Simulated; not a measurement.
# AgAu (R-3m): further runs

The runs below take AgAu through single point, equation of state, with LDA.

Everything below comes from runs of the program. Logs are shortened: lines on timing, memory, paths and dates and some standing lists are left out, and cuts for length are marked.

**1. The crystal as given**

It takes space group R-3m (No. 166, trigonal). The conventional cell has a = 2.915 Å, b = 2.915 Å, c = 14.192 Å, α = 90.00°, β = 90.00°, γ = 120.00°. Au (site symmetry -3m) is surrounded by 6 Ag at 2.90 Å and 6 Au at 2.92 Å. Ag (site symmetry -3m) has 6 Au at 2.90 Å and 6 Ag at 2.92 Å as nearest neighbours.

The cell comes from a database or a generator and needn't be the stable form of this composition.

**2. Single point, LDA, 16.36 Å³/atom (volume scaled by 0.94)**

The input, input.yaml:

```yaml
crystal:
  lattice:
    - [1.4278328268, 0.8243596669, 4.6340702856]
    - [-1.4278328268, 0.8243596669, 4.6340702856]
    - [0.0, -1.6487193339, 4.6340702856]
  atoms:
    - { symbol: Au, position: [0.5, 0.5, 0.5] }
    - { symbol: Ag, position: [0.0, 0.0, 0.0] }
hamiltonian:
  xc: lda
  pseudopotentials: { kind: paw }
kpoints:
  mp_grid: { grid: [11, 11, 11] }
scf:
  occupations: { method: fermi_dirac, width: 0.05 }
output:
  forces: true
  stress: true
  eigenvalues: true
```

Potentials or basis: built-in PAW.

Command:

```
> dft run input.yaml --threads 2 --pin off --max-ram 5632MiB --backend cpu --events-out ev --progress --plain --runs-dir out
```

What it wrote:

```text
Warning: RAYON_NUM_THREADS=2 ignored (pool sized by the plan → 2); use --threads N
basis.fft_grid_basis auto: the FFT boxes are laid along the combinations [[1, 0, -1], [0, 1, -1], [0, 0, 1]] of the cell's own vectors, 2.856, 2.856 and 4.919 Å long. The dense box has 20×20×36 points. Along the cell's own vectors, as sized, it would have 36×36×36, 3.24 times as many. Of the 12 symmetry operations that the crystal satisfies within crystal.symmetry.tolerance (time reversal apart; of a slab, those that keep its plane) the dense box along the cell's own vectors carries 12, and the one as laid loses 8 of those. basis.fft_grid_basis: typed keeps the cell's own vectors: state it where this run's energies or levels are differenced outside the engine with another run's, or held beside a run that keeps those vectors.
Engine: dft, x86_64-unknown-linux-gnu
Pseudopotentials: kind: paw
Pseudopotential: Au, paw, valence charge 19, recommended cutoff 420 eV (normal), Au.paw
Pseudopotential: Ag, paw, valence charge 19, recommended cutoff 420 eV (normal), Ag.paw
Functional definition: SPW92
  exchange = slater_x
  correlation = pw_c
Crystal: 2 atoms, lattice volume = 32.727 Å³
Basis set: ecut = 420 eV, 663 PW (Γ), FFT grids on a1−a3, a2−a3, a3
Bands: 23, of which v1, the nominal top of the filled ones, is band 19 counted from 1 (18 counted from 0)
Symmetry: 12 space group operations
Space group: R-3m (ITA 166), of the structure as read, at distance tolerance 3.2e-5 Å
k-points: 146 of 1331
Non-local potential: Au, projectors of the file, l = 0: 3, l = 1: 2, l = 2: 2, l = 3: 1
Non-local potential: Ag, projectors of the file, l = 0: 3, l = 1: 2, l = 2: 2, l = 3: 1
PAW form: soft (Blöchl's): semilocal exchange-correlation on the pseudo side does not see the compensation charge
PAW frozen core: Au, regenerated for the run's functional, and the local potential with it (the file was generated under x = pbe(κ = 0.804, μ = 0.2195149727645171), c = pbe(β = 0.06672455060314922))
PAW frozen core: Ag, regenerated for the run's functional, and the local potential with it (the file was generated under x = pbe(κ = 0.804, μ = 0.2195149727645171), c = pbe(β = 0.06672455060314922))
PAW one-centre angular grid: Au, 590 points (default); XC on 64 Gauss nodes
PAW one-centre angular grid: Ag, 590 points (default); XC on 64 Gauss nodes
Initial density: superposition of atomic densities (neutral atoms: chi_scale 0, normalization atom), corrected by the library's trained network
Initial wavefunctions: pseudopotential atomic-orbital guess
Functional: x = slater, c = lda
SCF iter   1: F=—  HF=-20323.219165 eV  |F-HF|=—  |Δ(HF+E_count)|=         —  Δρ=1.17e-2  dr2=3.69e-2  ethr=1.77e-3  ⟨swp⟩=4.7  Hψ=12739  notcnv=0
preconditioner: auto → Kerker (q_TF=auto, 2.797 Å⁻¹)  [metal: Δε(μ)=0.033 eV  Ē_g=11.474 eV  σ=0.050 eV  W_gap=0.16  n_scr=16 (ndim 8)  ℏωp=30.4 eV  f_vac=0.000  D(μ)=0.39/eV (n_scr^D=2)]
SCF iter   2: F=—  HF=-20323.210094 eV  |F-HF|=—  |Δ(HF+E_count)|=   9.07e-3  Δρ=4.06e-3  dr2=2.99e-3  ethr=9.71e-5  ⟨swp⟩=2.5  Hψ=6521  notcnv=0  defer=8
SCF iter   3: F=—  HF=-20323.209185 eV  |F-HF|=—  |Δ(HF+E_count)|=   9.09e-4  Δρ=1.53e-3  dr2=2.98e-4  ethr=7.87e-6  ⟨swp⟩=2.3  Hψ=4367  notcnv=0  defer=8
SCF iter   4: F=—  HF=-20323.209099 eV  |F-HF|=—  |Δ(HF+E_count)|=   8.55e-5  Δρ=1.96e-4  dr2=9.27e-6  ethr=7.84e-7  ⟨swp⟩=2.9  Hψ=6433  notcnv=0  defer=8
SCF iter   5: F=—  HF=-20323.209107 eV  |F-HF|=—  |Δ(HF+E_count)|=   8.03e-6  Δρ=4.77e-5  dr2=1.79e-6  ethr=2.44e-8  ⟨swp⟩=2.9  Hψ=5577  notcnv=0  defer=8
SCF iter   6: F=—  HF=-20323.209107 eV  |F-HF|=—  |Δ(HF+E_count)|=   4.90e-7  Δρ=1.92e-5  dr2=2.04e-7  ethr=4.70e-9  ⟨swp⟩=1.6  Hψ=3875  notcnv=0  defer=8
SCF iter   7: F=-20323.209106 eV  HF=-20323.209107 eV  |F-HF|=3.41e-9  |Δ(HF+E_count)|=   5.76e-8  Δρ=3.99e-6  dr2=5.76e-9  ethr=2.63e-10  ⟨swp⟩=4.3  Hψ=11530  notcnv=0
SCF 1 converged in 7 iterations: F = -20323.209106 eV  dr2 = 5.76e-9
SCF converged after 7 iterations
Free energy (F): -20323.209106 eV
Harris-Foulkes:  -20323.209107 eV  (|F-HF|=3.41e-9)
Internal energy: -20323.205967 eV  (E = F + TS)
E sigma→0 (E₀):  -20323.207537 eV
Entropy (-TS):   -0.003139 eV (-1.570 meV/atom)
Fermi energy:    19.664650 eV
--- Per-component energies (eV) ---
  E_band       = -420.394373
  E_kinetic    = 1133.679329
  E_local      = -3783.046321  (includes V_loc(G=0)·N_el)
  E_nonlocal   = 167.466259
  E_hartree    = 1676.114255
  E_xc         = -411.298594
  E_vxc        = -510.804830  (∫ρ·V_xc dr)
  E_paw        = -13193.520313  (= ΣΔE_a)
  E_vpaw       = -779.914018  (= ΣTr[D̂ρ^β])
  E_aug_tail   = 0.001522  (compensation charges beyond the density's cutoff)
  E_ewald      = -5913.849631
  E_core_change = 1.247525  (= ΣΔE_core)
  E_smearing   = -0.003139  (= −TS)
  E_closure    = -0.000000  (closes the sum)
  Σ components = -20323.209106   (vs F -20323.209106, Δ=0.00e0)
--- Forces (eV/Å), atoms counted from 1 ---
  atom   1  Au     0.00000000     0.00000000     0.00000000
  atom   2  Ag     0.00000000     0.00000000     0.00000000
  max |Σ_I F_I| component: 8.41e-30 eV/Å
--- Stress (GPa, compression-positive) ---
       -1.595303      -0.000000       0.000000
       -0.000000      -1.595303      -0.000000
        0.000000      -0.000000       0.342493
  P = ⅓ Tr σ = -0.9494 GPa (-9.494 kbar)
--- Band table (eV; the first three rows and the last of 146) ---
  k-point 0: bands = ["-86.0591", "-72.2167", "-37.4041", "-37.2832", "-37.2832", "-35.7460", "-35.6998", "-35.6998", "10.2091", "12.6074", "14.6671", "14.6671", "14.7508", "14.7508", "14.7799", "16.0924", "16.0924", "17.2986", "17.2986", "18.8171", "23.3105", "34.0436", "34.9098"]
  k-point 1: bands = ["-86.0584", "-72.2156", "-37.4017", "-37.2985", "-37.2871", "-35.7453", "-35.7115", "-35.7028", "10.4745", "12.7887", "14.5720", "14.6372", "14.7786", "14.8679", "14.8750", "15.9805", "16.1358", "16.5592", "17.2336", "19.7566", "23.3940", "34.1211", "35.0674"]
  k-point 2: bands = ["-86.0564", "-72.2127", "-37.3953", "-37.3392", "-37.2973", "-35.7433", "-35.7426", "-35.7107", "11.2180", "13.2477", "14.3367", "14.3798", "15.0343", "15.0845", "15.2273", "15.5513", "15.8491", "16.3145", "17.0603", "21.1068", "23.8647", "32.0676", "34.8198"]
  k-point 145: bands = ["-86.0584", "-72.2156", "-37.3952", "-37.2985", "-37.2869", "-35.7531", "-35.7114", "-35.7030", "11.5782", "13.0052", "14.4075", "14.5404", "14.9557", "15.0146", "15.1171", "15.2908", "15.8244", "16.0496", "16.6991", "16.9718", "30.9294", "31.7560", "34.9336"]
```

Wall time 4.4 s (2 threads of AMD EPYC 7R43 (Zen 3), shared host); peak memory 0.42 GiB.

What came out:

```
Free energy            : -20323.2091 eV
Pressure               : -0.9 GPa
Band gap on the k mesh : none (metal or under the smearing width)
```

Caveat: the PAW data sets come from PBE, with cores solved anew for the run's functional, which leaves a small shift of forces and pressure.

**3. Single point, LDA, 16.71 Å³/atom (volume scaled by 0.96)**

input.yaml, as its differences from that of step 2:

```diff
@@ -2,5 +2,5 @@
   lattice:
-    - [1.4278328268, 0.8243596669, 4.6340702856]
-    - [-1.4278328268, 0.8243596669, 4.6340702856]
-    - [0.0, -1.6487193339, 4.6340702856]
+    - [1.4378883189, 0.8301652079, 4.6667056587]
+    - [-1.4378883189, 0.8301652079, 4.6667056587]
+    - [0.0, -1.660330416, 4.6667056587]
   atoms:
```

Potentials or basis: built-in PAW.

Command:

```
> dft run input.yaml --threads 2 --pin off --max-ram 5632MiB --backend cpu --events-out ev --progress --plain --runs-dir out
```

Run time: 3.7 s. Hardware: 2 threads of AMD EPYC 7R43 (Zen 3), shared host; peak memory 0.42 GiB.

The run converged. Its results:

| Quantity | Value |
| --- | --- |
| Free energy | -20323.1979 eV |
| Pressure | -4.1 GPa |
| Band gap on the k mesh | none (metal or under the smearing width) |

Caveat: the PAW data sets come from PBE, with cores solved anew for the run's functional, which leaves a small shift of forces and pressure.

**4. Single point, LDA, 17.06 Å³/atom (volume scaled by 0.98)**

input.yaml, as its differences from that of step 3:

```diff
@@ -2,5 +2,5 @@
   lattice:
-    - [1.4378883189, 0.8301652079, 4.6667056587]
-    - [-1.4378883189, 0.8301652079, 4.6667056587]
-    - [0.0, -1.660330416, 4.6667056587]
+    - [1.4478051034, 0.8358906662, 4.6988908527]
+    - [-1.4478051034, 0.8358906662, 4.6988908527]
+    - [0.0, -1.6717813324, 4.6988908527]
   atoms:
```

Command:

```
> dft run input.yaml --threads 2 --pin off --max-ram 5632MiB --backend cpu --events-out ev --progress --plain --runs-dir out
```

Wall time 3.6 s (2 threads of AMD EPYC 7R43 (Zen 3), shared host); peak memory 0.44 GiB.

The run converged. Its results:

```
Free energy            : -20323.1738 eV
Pressure               : -6.9 GPa
Band gap on the k mesh : none (metal or under the smearing width)
```

Caveat: the PAW data sets come from PBE, with cores solved anew for the run's functional, which leaves a small shift of forces and pressure.

**5. Single point, LDA, 17.41 Å³/atom**

input.yaml, as its differences from that of step 4:

```diff
@@ -2,5 +2,5 @@
   lattice:
-    - [1.4478051034, 0.8358906662, 4.6988908527]
-    - [-1.4478051034, 0.8358906662, 4.6988908527]
-    - [0.0, -1.6717813324, 4.6988908527]
+    - [1.4575878671, 0.8415387474, 4.7306410783]
+    - [-1.4575878671, 0.8415387474, 4.7306410783]
+    - [0.0, -1.6830774949, 4.7306410783]
   atoms:
```

Command:

```
> dft run input.yaml --threads 2 --pin off --max-ram 5632MiB --backend cpu --events-out ev --progress --plain --runs-dir out
```

Run time: 4.4 s. Hardware: 2 threads of AMD EPYC 7R43 (Zen 3), shared host; peak memory 0.41 GiB.

It converged, with:

```
Free energy            : -20323.1385 eV
Pressure               : -9.3 GPa
Band gap on the k mesh : none (metal or under the smearing width)
```

Caveat: the PAW data sets come from PBE, with cores solved anew for the run's functional, which leaves a small shift of forces and pressure.

**6. Single point, LDA, 17.76 Å³/atom (volume scaled by 1.02)**

input.yaml, as its differences from that of step 5:

```diff
@@ -2,5 +2,5 @@
   lattice:
-    - [1.4575878671, 0.8415387474, 4.7306410783]
-    - [-1.4575878671, 0.8415387474, 4.7306410783]
-    - [0.0, -1.6830774949, 4.7306410783]
+    - [1.4672410482, 0.8471120141, 4.7619707402]
+    - [-1.4672410482, 0.8471120141, 4.7619707402]
+    - [0.0, -1.6942240283, 4.7619707402]
   atoms:
@@ -19 +19,5 @@
   eigenvalues: true
+  write_density: true
+  write_potential: true
+  elf: true
+  volumetric_format: npy
```

Potentials or basis: built-in PAW.

Command:

```
> dft run input.yaml --threads 2 --pin off --max-ram 5632MiB --backend cpu --events-out ev --progress --plain --runs-dir out
```

It took 6.7 s on 2 threads of AMD EPYC 7R43 (Zen 3), shared host; peak memory 0.44 GiB.

The run converged. Its results:

- Free energy: -20323.0936 eV
- Pressure: -11.3 GPa
- Band gap on the k mesh: none (metal or under the smearing width)

Caveat: the PAW data sets come from PBE, with cores solved anew for the run's functional, which leaves a small shift of forces and pressure.

**7. Single point, LDA, 18.10 Å³/atom (volume scaled by 1.04)**

The input, input.yaml:

```yaml
crystal:
  lattice:
    - [1.4767688544, 0.8526128956, 4.7928934946]
    - [-1.4767688544, 0.8526128956, 4.7928934946]
    - [0.0, -1.7052257913, 4.7928934946]
  atoms:
    - { symbol: Au, position: [0.5, 0.5, 0.5] }
    - { symbol: Ag, position: [0.0, 0.0, 0.0] }
hamiltonian:
  xc: lda
  pseudopotentials: { kind: paw }
kpoints:
  mp_grid: { grid: [11, 11, 11] }
scf:
  occupations: { method: fermi_dirac, width: 0.05 }
output:
  forces: true
  stress: true
  eigenvalues: true
```

Command:

```
> dft run input.yaml --threads 2 --pin off --max-ram 5632MiB --backend cpu --events-out ev --progress --plain --runs-dir out
```

It took 5.1 s on 2 threads of AMD EPYC 7R43 (Zen 3), shared host; peak memory 0.42 GiB.

Results (log left out):

| Quantity | Value |
| --- | --- |
| Free energy | -20323.0405 eV |
| Pressure | -13.1 GPa |
| Band gap on the k mesh | none (metal or under the smearing width) |

Caveat: the PAW data sets come from PBE, with cores solved anew for the run's functional, which leaves a small shift of forces and pressure.

**8. Single point, LDA, 18.45 Å³/atom (volume scaled by 1.06)**

input.yaml, as its differences from that of step 7:

```diff
@@ -2,5 +2,5 @@
   lattice:
-    - [1.4767688544, 0.8526128956, 4.7928934946]
-    - [-1.4767688544, 0.8526128956, 4.7928934946]
-    - [0.0, -1.7052257913, 4.7928934946]
+    - [1.4861752791, 0.8580436974, 4.8234223017]
+    - [-1.4861752791, 0.8580436974, 4.8234223017]
+    - [0.0, -1.7160873949, 4.8234223017]
   atoms:
@@ -19 +19,5 @@
   eigenvalues: true
+  write_density: true
+  write_potential: true
+  elf: true
+  volumetric_format: npy
```

Command:

```
> dft run input.yaml --threads 2 --pin off --max-ram 5632MiB --backend cpu --events-out ev --progress --plain --runs-dir out
```

Wall time 6.2 s (2 threads of AMD EPYC 7R43 (Zen 3), shared host); peak memory 0.43 GiB.

It converged, with:

```
Free energy            : -20322.9802 eV
Pressure               : -14.6 GPa
Band gap on the k mesh : none (metal or under the smearing width)
```

Caveat: the PAW data sets come from PBE, with cores solved anew for the run's functional, which leaves a small shift of forces and pressure.

**9. Equation of state, LDA**

Potentials or basis: built-in PAW.

This step only gathers the single runs of the series.

Results:

- Equilibrium volume: 16.27 Å³/atom (rough: see the caveat)
- Bulk modulus at fixed shape and positions: 167 GPa (rough)

Energy against volume, from the lowest point:
```csv
volume (Å³/atom),energy (meV/atom)
16.364,0.00
16.712,5.61
17.060,17.67
17.408,35.31
17.756,57.75
18.104,84.32
18.453,114.44
```

Caveat: the minimum lies near or beyond the end of the volumes run; the cell was scaled at fixed shape and fractional positions, which overstates the stiffness of a crystal with free parameters, most of all of layers and chains.
